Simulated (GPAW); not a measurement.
# GaN (F-43m) in GPAW: a series of runs

One crystal, GaN, is run at these levels: optB88-vdW, BLYP+D3(BJ), PBEint, mBEEF, TPSS; tasks: equation of state, band structure.

Everything below comes from runs of GPAW 26.7.0. Logs are shortened: lines on timing, memory, paths and dates and some standing lists are left out, and cuts for length are marked. The log counts tension as positive stress, the text compression.

**Measured values to compare with.**

A printed reference work, textbook reports, for a bulk crystal of GaN at 0 K: band gap 3.299 eV (direct).

How close the calculation comes is told below.

## Step 1: Starting point

The structure is cubic, space group F-43m (No. 216). The conventional cell has a = 4.507 Å, b = 4.507 Å, c = 4.507 Å, α = 90.00°, β = 90.00°, γ = 90.00°. Ga (site symmetry -43m) has 4 N at 1.95 Å as nearest neighbours. N (site symmetry -43m) is surrounded by 4 Ga at 1.95 Å.

The cell is a database's computed one.

## Step 2: Equation of state, optB88-vdW

Contents of run.py:

```python
import spglib
from ase import Atoms
from ase.eos import EquationOfState
from ase.io import Trajectory, read
from ase.units import GPa
from gpaw import GPAW, PW

atoms = read('GaN.cif')
cell, positions, numbers = spglib.find_primitive(
    (atoms.cell[:], atoms.get_scaled_positions(), atoms.numbers), symprec=1e-4)
atoms = Atoms(numbers, cell=cell, scaled_positions=positions, pbc=True)

traj = Trajectory('eos.traj', 'w')
volumes, energies = [], []
for x in [0.94, 0.96, 0.98, 1.0, 1.02, 1.04, 1.06]:
    a = atoms.copy()
    a.set_cell(atoms.cell * x**(1 / 3), scale_atoms=True)
    calc = GPAW(mode=PW(800),
                xc={'name': 'optB88-vdW', 'backend': 'libvdwxc'},
                kpts={'size': (10, 10, 10), 'gamma': True},
                occupations={'name': 'fermi-dirac', 'width': 0.05},
                nbands=11,
                convergence={'density': 1e-05, 'energy': 1e-05},
                maxiter=150,
                legacy_gpaw=True,
                txt=f'eos-{x:.2f}.txt')
    a.calc = calc
    energies.append(a.get_potential_energy(force_consistent=True))
    volumes.append(a.get_volume())
    calc.write(f'eos-{x:.2f}.gpw')
    traj.write(a)
    print(f'{x:.2f} {volumes[-1]:10.4f} A^3 {energies[-1]:14.6f} eV', flush=True)

v0, e0, B = EquationOfState(volumes, energies, eos='birchmurnaghan').fit()
print(f'V0 = {v0:.4f} A^3, E0 = {e0:.6f} eV, B0 = {B / GPa:.2f} GPa')
```

Contents of GaN.cif:

```cif
data_GaN
_cell_length_a 4.50700122
_cell_length_b 4.50700122
_cell_length_c 4.50700122
_cell_angle_alpha 90.00000000
_cell_angle_beta 90.00000000
_cell_angle_gamma 90.00000000
_space_group_name_H-M_alt 'F-43m'
_space_group_name_Hall 'F -4 2 3'
_space_group_IT_number 216
loop_
_space_group_symop_operation_xyz
'x,y,z'
'y,-x,-z'
'-x,-y,z'
'-y,x,-z'
'x,-y,-z'
'y,x,z'
'-x,y,-z'
'-y,-x,z'
'z,x,y'
'-z,y,-x'
'z,-x,-y'
'-z,-y,x'
'-z,x,-y'
'z,y,x'
'-z,-x,y'
'z,-y,-x'
'y,z,x'
'-x,-z,y'
'-y,z,-x'
'x,-z,-y'
'-y,-z,x'
'x,z,y'
'y,-z,-x'
'-x,z,-y'
'x,y+1/2,z+1/2'
'y,-x+1/2,-z+1/2'
'-x,-y+1/2,z+1/2'
'-y,x+1/2,-z+1/2'
'x,-y+1/2,-z+1/2'
'y,x+1/2,z+1/2'
'-x,y+1/2,-z+1/2'
'-y,-x+1/2,z+1/2'
'z,x+1/2,y+1/2'
'-z,y+1/2,-x+1/2'
'z,-x+1/2,-y+1/2'
'-z,-y+1/2,x+1/2'
'-z,x+1/2,-y+1/2'
'z,y+1/2,x+1/2'
'-z,-x+1/2,y+1/2'
'z,-y+1/2,-x+1/2'
'y,z+1/2,x+1/2'
'-x,-z+1/2,y+1/2'
'-y,z+1/2,-x+1/2'
'x,-z+1/2,-y+1/2'
'-y,-z+1/2,x+1/2'
'x,z+1/2,y+1/2'
'y,-z+1/2,-x+1/2'
'-x,z+1/2,-y+1/2'
'x+1/2,y,z+1/2'
'y+1/2,-x,-z+1/2'
'-x+1/2,-y,z+1/2'
'-y+1/2,x,-z+1/2'
'x+1/2,-y,-z+1/2'
'y+1/2,x,z+1/2'
'-x+1/2,y,-z+1/2'
'-y+1/2,-x,z+1/2'
'z+1/2,x,y+1/2'
'-z+1/2,y,-x+1/2'
'z+1/2,-x,-y+1/2'
'-z+1/2,-y,x+1/2'
'-z+1/2,x,-y+1/2'
'z+1/2,y,x+1/2'
'-z+1/2,-x,y+1/2'
'z+1/2,-y,-x+1/2'
'y+1/2,z,x+1/2'
'-x+1/2,-z,y+1/2'
'-y+1/2,z,-x+1/2'
'x+1/2,-z,-y+1/2'
'-y+1/2,-z,x+1/2'
'x+1/2,z,y+1/2'
'y+1/2,-z,-x+1/2'
'-x+1/2,z,-y+1/2'
'x+1/2,y+1/2,z'
'y+1/2,-x+1/2,-z'
'-x+1/2,-y+1/2,z'
'-y+1/2,x+1/2,-z'
'x+1/2,-y+1/2,-z'
'y+1/2,x+1/2,z'
'-x+1/2,y+1/2,-z'
'-y+1/2,-x+1/2,z'
'z+1/2,x+1/2,y'
'-z+1/2,y+1/2,-x'
'z+1/2,-x+1/2,-y'
'-z+1/2,-y+1/2,x'
'-z+1/2,x+1/2,-y'
'z+1/2,y+1/2,x'
'-z+1/2,-x+1/2,y'
'z+1/2,-y+1/2,-x'
'y+1/2,z+1/2,x'
'-x+1/2,-z+1/2,y'
'-y+1/2,z+1/2,-x'
'x+1/2,-z+1/2,-y'
'-y+1/2,-z+1/2,x'
'x+1/2,z+1/2,y'
'y+1/2,-z+1/2,-x'
'-x+1/2,z+1/2,-y'
loop_
_atom_site_label
_atom_site_type_symbol
_atom_site_symmetry_multiplicity
_atom_site_Wyckoff_symbol
_atom_site_fract_x
_atom_site_fract_y
_atom_site_fract_z
_atom_site_occupancy
Ga1 Ga 4 a 0.0000000000 0.0000000000 0.0000000000 1
N1 N 4 d 0.2500000000 0.2500000000 0.7500000000 1
```

Potentials or basis: GPAW PAW data sets (gpaw-data 1.2.1), pw.

Run with:

```
$ OMP_NUM_THREADS=1 python run.py
```

Standard output:

```text
___ ___ ___ _ _ _
 |   |   |_  | | | |
 | | | | | . | | | |
 |__ |  _|___|_____|  26.7.0
 |___|_|

Input parameters:
  convergence: {density: 1e-05,
                energy: 1e-05}
  kpts: {gamma: True,
         size: (10, 10, 10)}
  maxiter: 150
  mode: {ecut: 800.0,
         name: pw}
  nbands: 11
  occupations: {name: fermi-dirac,
                width: 0.05}
  xc: {backend: libvdwxc,
       name: optB88-vdW}

System changes: positions, numbers, cell, pbc, initial_charges, initial_magmoms

Initialize ...

species:
  Ga:
    name:    Gallium
    Z:       31.0
    valence: 3
    core:    28
    charge:  0.0  # [|e|]
    compensation charges:
      type: gauss
      rc: 0.37  # [Å]
      lmax: 2
    cutoffs:
      filter: 2.06  # [Å]
      core: 4.17  # [Å]
    projectors
    | kind |    occ | energy [eV] | rcut [Å] |
    |------|--------|-------------|----------|
    |   4s |  2.000 |      -8.945 |    1.164 |
    |   4p |  1.000 |      -2.580 |    1.164 |
    |    s |        |      18.266 |    1.164 |
    |    p |        |      24.631 |    1.164 |
    |    d |        |       0.000 |    1.164 |

    Using partial waves for Ga as LCAO basis

  N:
    name:    Nitrogen
    Z:       7.0
    valence: 5
    core:    2
    charge:  0.0  # [|e|]
    compensation charges:
      type: gauss
      rc: 0.18  # [Å]
      lmax: 2
    cutoffs:
      filter: 1.11  # [Å]
      core: 0.96  # [Å]
    projectors
    | kind |    occ | energy [eV] | rcut [Å] |
    |------|--------|-------------|----------|
    |   2s |  2.000 |     -18.583 |    0.603 |
    |   2p |  3.000 |      -7.089 |    0.529 |
    |    s |        |       8.629 |    0.603 |
    |    p |        |      20.123 |    0.529 |
    |    d |        |       0.000 |    0.577 |

    Using partial waves for N as LCAO basis

Reference energy: -54366.393033  # eV

Spin-paired calculation

Convergence criteria:
 Maximum [total energy] change in last 3 cyles: 1e-05 eV / valence electron
 Maximum integral of absolute [dens]ity change: 1e-05 electrons / valence electron
 Maximum integral of absolute [eigenst]ate change: 4e-08 eV^2 / valence electron
 Maximum number of scf [iter]ations: 150
 (Square brackets indicate name in SCF output, whereas a 'c' in
 the SCF output indicates the quantity has converged.)

Symmetries present (total): 24

  ( 1  0  0)  ( 1  0  0)  ( 1  0 -1)  ( 1  0 -1)  ( 1 -1  0)  ( 1 -1  0)
  ( 0  1  0)  ( 0  0  1)  ( 0  1 -1)  ( 0  0 -1)  ( 0 -1  1)  ( 0 -1  0)
  ( 0  0  1)  ( 0  1  0)  ( 0  0 -1)  ( 0  1 -1)  ( 0 -1  0)  ( 0 -1  1)

  ( 0  1  0)  ( 0  1  0)  ( 0  1 -1)  ( 0  1 -1)  ( 0  0  1)  ( 0  0  1)
  ( 1  0  0)  ( 0  0  1)  ( 1  0 -1)  ( 0  0 -1)  ( 1  0  0)  ( 0  1  0)
  ( 0  0  1)  ( 1  0  0)  ( 0  0 -1)  ( 1  0 -1)  ( 0  1  0)  ( 1  0  0)

  ( 0  0 -1)  ( 0  0 -1)  ( 0 -1  1)  ( 0 -1  1)  ( 0 -1  0)  ( 0 -1  0)
  ( 1  0 -1)  ( 0  1 -1)  ( 1 -1  0)  ( 0 -1  0)  ( 1 -1  0)  ( 0 -1  1)
  ( 0  1 -1)  ( 1  0 -1)  ( 0 -1  0)  ( 1 -1  0)  ( 0 -1  1)  ( 1 -1  0)

  (-1  1  0)  (-1  1  0)  (-1  0  1)  (-1  0  1)  (-1  0  0)  (-1  0  0)
  (-1  0  1)  (-1  0  0)  (-1  1  0)  (-1  0  0)  (-1  1  0)  (-1  0  1)
  (-1  0  0)  (-1  0  1)  (-1  0  0)  (-1  1  0)  (-1  0  1)  (-1  1  0)

1000 k-points: 10 x 10 x 10 Monkhorst-Pack grid + [1/20,1/20,1/20]
47 k-points in the irreducible part of the Brillouin zone
       k-points in crystal coordinates                weights
   0:     0.00000000    0.00000000    0.00000000          1/1000
   1:     0.10000000    0.10000000    0.00000000          6/1000
   2:     0.10000000    0.10000000    0.10000000          8/1000
   3:     0.20000000    0.10000000    0.10000000         12/1000
   4:     0.20000000    0.20000000    0.00000000          6/1000
   5:     0.20000000    0.20000000    0.10000000         24/1000
   6:     0.20000000    0.20000000    0.20000000          8/1000
   7:     0.30000000    0.20000000    0.10000000         24/1000
   8:     0.30000000    0.20000000    0.20000000         24/1000
   9:     0.30000000    0.30000000    0.00000000          6/1000
          ...
  46:     0.50000000    0.50000000    0.50000000          4/1000

Wave functions: Plane wave expansion
  Cutoff energy: 800.000 eV
  Number of coefficients (min, max): 1067, 1117
  Pulay-stress correction: 0.000000 eV/Ang^3 (de/decut=0.000000)
  Using FFTW library
  ScaLapack parameters: grid=1x1, blocksize=None
  Wavefunction extrapolation:
    Improved wavefunction reuse through dual PAW basis

Occupation numbers: Fermi-Dirac:
  width: 0.0500  # eV

Eigensolver
   Davidson(niter=2)

Densities:
  Coarse grid: 21*21*21 grid
  Fine grid: 42*42*42 grid
  Total Charge: 0.000000

Density mixing:
  Method: separate
  Backend: msr1
  Linear mixing parameter: 0.05
  old densities: 10
  Width of damping distribution: 1.1
  Damping of long wavelength oscillations: 20

Hamiltonian:
  XC and Coulomb potentials evaluated on a 42*42*42 grid
  Using the optB88 Exchange-Correlation functional
  External potential:
    NoExternalPotential

XC parameters: optB88 with libvdwxc
  Mode: serial
  Semilocal: GGA_X_OPTB88_VDW+LDA_C_PW with 2 nearest neighbor stencil
  Corresponding non-local functional: vdW-DF
  Local blocksize: 42 x 42 x 42
  PAW datasets: PBE

Number of atoms: 2
Number of atomic orbitals: 8
Number of bands in calculation: 11
Number of valence electrons: 8
Bands to converge: occupied

... initialized

Initializing position-dependent things.

Density initialized from atomic densities
Creating initial wave functions:
  8 bands from LCAO basis set
  3 bands from random numbers

                 N

       Ga

Atomic positions and initial magnetic moments

Positions:
   0 Ga     0.000000    0.000000    0.000000    ( 0.0000,  0.0000,  0.0000)
   1 N      3.311247    3.311247    3.311247    ( 0.0000,  0.0000,  0.0000)

Unit cell:
           periodic     x           y           z      points  spacing
  1. axis:    yes    0.000000    2.207498    2.207498    21     0.1214
  2. axis:    yes    2.207498    0.000000    2.207498    21     0.1214
  3. axis:    yes    2.207498    2.207498    0.000000    21     0.1214

  Lengths:   3.121873   3.121873   3.121873
  Angles:   60.000000  60.000000  60.000000

Effective grid spacing dv^(1/3) = 0.1324

iter:   1   -38.826465
iter:   2   -38.254993   -2.09  -0.54
iter:   3   -36.665837   -0.63  -0.60
iter:   4   -36.657374   -2.62  -1.23
iter:   5   -36.653936   -2.67  -1.42
iter:   6   -36.652743   -3.94  -2.24
iter:   7   -36.652733   -4.88  -2.84
iter:   8   -36.652725c  -6.24  -3.29
iter:   9   -36.652725c  -7.15  -4.13
iter:  10   -36.652725c  -8.18c -4.48
iter:  11   -36.652725c  -9.12c -5.45c

Converged after 11 iterations.

Dipole moment: (1.189101, 1.189101, 1.189101) |e|*Ang

Energy contributions relative to reference atoms: (reference = -54366.393033)

Kinetic:        +48.521253
Potential:      -42.210680
External:        +0.000000
XC:             -43.111352
Entropy (-ST):   -0.000000
Local:           +0.148053
SIC:             +0.000000
--------------------------
Free energy:    -36.652725
Extrapolated:   -36.652725

Non-local optB88 correlation energy: 1.148758
Semilocal GGA_X_OPTB88_VDW+LDA_C_PW energy: -120.133037
(Not including atomic contributions)
Showing only first 2 kpts
 Kpt  Band  Eigenvalues  Occupancy
  0     2      7.01074    2.00000
  0     3      7.01077    2.00000
  0     4      9.37882    0.00000
  0     5     17.85569    0.00000

  1     2      6.66921    2.00000
  1     3      6.66923    2.00000
  1     4     10.42151    0.00000
  1     5     17.02003    0.00000

Fermi level: 7.99497

Gap: 2.368 eV
Transition (v -> c):
  (s=0, k=0, n=3, [0.00, 0.00, 0.00]) -> (s=0, k=0, n=4, [0.00, 0.00, 0.00])
No difference between direct/indirect transitions
Writing to eos-0.94.gpw (mode='')
```

Run time: 98 s. Hardware: 1 thread of Arm Neoverse V1, shared host; peak memory 0.2 GiB.

Results:

```yaml
Equilibrium_volume: "12.15 Å³/atom (rough: see the caveat)"
Bulk_modulus: 179 GPa (rough)
```

Energy against volume, from the lowest point:
```
volume (Å³/atom)  energy (meV/atom)
          10.757             113.87
          10.986              76.20
          11.215              47.23
          11.444              25.92
          11.673              11.47
          11.902               2.74
          12.131               0.00
```

Caveat: the data sets keep Ga 3d, Li 1s and Be 1s frozen, and some such compounds lay over 1.5 % in volume off other programs; the minimum lies near or beyond the end of the volumes run; the PAW data sets were made with another functional, which shifts forces and pressure a little.

## Step 3: Equation of state, BLYP+D3(BJ)

Contents of run.py:

```python
from ase.calculators.mixing import SumCalculator
from ase.eos import EquationOfState
from ase.io import Trajectory, read
from ase.units import GPa
from dftd3.ase import DFTD3
from gpaw import GPAW, PW, setup_paths

setup_paths.insert(0, '.')

atoms = read('GaN.xyz')

traj = Trajectory('eos.traj', 'w')
volumes, energies = [], []
for x in [0.94, 0.96, 0.98, 1.0, 1.02, 1.04, 1.06]:
    a = atoms.copy()
    a.set_cell(atoms.cell * x**(1 / 3), scale_atoms=True)
    calc = GPAW(mode=PW(800),
                xc='BLYP',
                kpts={'size': (10, 10, 10), 'gamma': True},
                occupations={'name': 'fermi-dirac', 'width': 0.05},
                nbands=11,
                convergence={'density': 1e-05, 'energy': 1e-05},
                eigensolver='davidson',
                maxiter=150,
                txt=f'eos-{x:.2f}.txt')
    a.calc = SumCalculator([calc, DFTD3(method='blyp', damping='d3bj')])
    energies.append(a.get_potential_energy())
    volumes.append(a.get_volume())
    p = -a.get_stress()[:3].mean() / GPa
    calc.write(f'eos-{x:.2f}.gpw')
    traj.write(a)
    print(f'{x:.2f} {volumes[-1]:10.4f} A^3 {energies[-1]:14.6f} eV {p:9.3f} GPa', flush=True)

v0, e0, B = EquationOfState(volumes, energies, eos='birchmurnaghan').fit()
print(f'V0 = {v0:.4f} A^3, E0 = {e0:.6f} eV, B0 = {B / GPa:.2f} GPa')
```

Contents of GaN.xyz:

```xyz
2
Lattice="0.0000000000 2.2535006075 2.2535006075 2.2535006075 0.0000000000 2.2535006075 2.2535006075 2.2535006075 0.0000000000" Properties=species:S:1:pos:R:3 pbc="T T T"
Ga     0.0000000000      0.0000000000      0.0000000000
N      1.1267503038      1.1267503038      1.1267503038
```

Potentials or basis: PAW data sets generated in the run's folder for this functional, pw.

Run with:

```
$ gpaw-setup -f BLYP Ga N
$ OMP_NUM_THREADS=1 python run.py
```

It took 95 s on 1 thread of Arm Neoverse V1, shared host; peak memory 0.22 GiB.

The run converged. Its results:

```yaml
Equilibrium_volume: 11.99 Å³/atom
Bulk_modulus: 182 GPa
Pressure_derivative_of_the_bulk_modulus: "4.9 (rough: it moves with the points fitted)"
```

Energy against volume, from the lowest point:
```
volume (Å³/atom)  energy (meV/atom)
          10.757              89.30
          10.986              56.71
          11.215              32.45
          11.444              15.49
          11.673               5.05
          11.902               0.00
          12.131               0.76
```

Caveat: the data sets keep Ga 3d, Li 1s and Be 1s frozen, and some such compounds lay over 1.5 % in volume off other programs.

## Step 4: Equation of state, PBEint

Contents of run.py:

```python
from ase import Atoms
from ase.eos import EquationOfState
from ase.io import Trajectory
from ase.units import GPa
from gpaw import GPAW, PW, setup_paths

setup_paths.insert(0, '.')

atoms = Atoms(['Ga', 'N'],
              cell=[[0.0, 2.2535006075, 2.2535006075],
                    [2.2535006075, 0.0, 2.2535006075],
                    [2.2535006075, 2.2535006075, 0.0]],
              scaled_positions=[[0.0, 0.0, 0.0],
                                [0.25, 0.25, 0.25]],
              pbc=True)

traj = Trajectory('eos.traj', 'w')
volumes, energies = [], []
for x in [0.94, 0.96, 0.98, 1.0, 1.02, 1.04, 1.06]:
    a = atoms.copy()
    a.set_cell(atoms.cell * x**(1 / 3), scale_atoms=True)
    calc = GPAW(mode=PW(800),
                xc='GGA_X_PBEINT+GGA_C_PBEINT',
                kpts={'size': (10, 10, 10), 'gamma': True},
                occupations={'name': 'fermi-dirac', 'width': 0.05},
                nbands=11,
                convergence={'density': 1e-05, 'energy': 1e-05},
                maxiter=150,
                txt=f'eos-{x:.2f}.txt')
    a.calc = calc
    energies.append(a.get_potential_energy(force_consistent=True))
    volumes.append(a.get_volume())
    p = -a.get_stress()[:3].mean() / GPa
    calc.write(f'eos-{x:.2f}.gpw')
    traj.write(a)
    print(f'{x:.2f} {volumes[-1]:10.4f} A^3 {energies[-1]:14.6f} eV {p:9.3f} GPa', flush=True)

v0, e0, B = EquationOfState(volumes, energies, eos='birchmurnaghan').fit()
print(f'V0 = {v0:.4f} A^3, E0 = {e0:.6f} eV, B0 = {B / GPa:.2f} GPa')
```

Run with:

```
$ gpaw-setup -f GGA_X_PBEINT+GGA_C_PBEINT Ga N
$ OMP_NUM_THREADS=1 python run.py
```

Run time: 1.8 min. Hardware: 1 thread of Arm Neoverse V1, shared host; peak memory 0.22 GiB.

Results (log left out):

| Item | Value |
| --- | --- |
| Equilibrium volume | 11.97 Å³/atom |
| Bulk modulus | 193 GPa |
| Pressure derivative of the bulk modulus | 4.7 |

Energy against volume, from the lowest point:
```
volume (Å³/atom)  energy (meV/atom)
          10.757              89.84
          10.986              56.63
          11.215              31.95
          11.444              14.76
          11.673               4.28
          11.902               0.00
          12.131               1.07
```

Caveat: the data sets keep Ga 3d, Li 1s and Be 1s frozen, and some such compounds lay over 1.5 % in volume off other programs.

(Continued in part 2 of 2.)
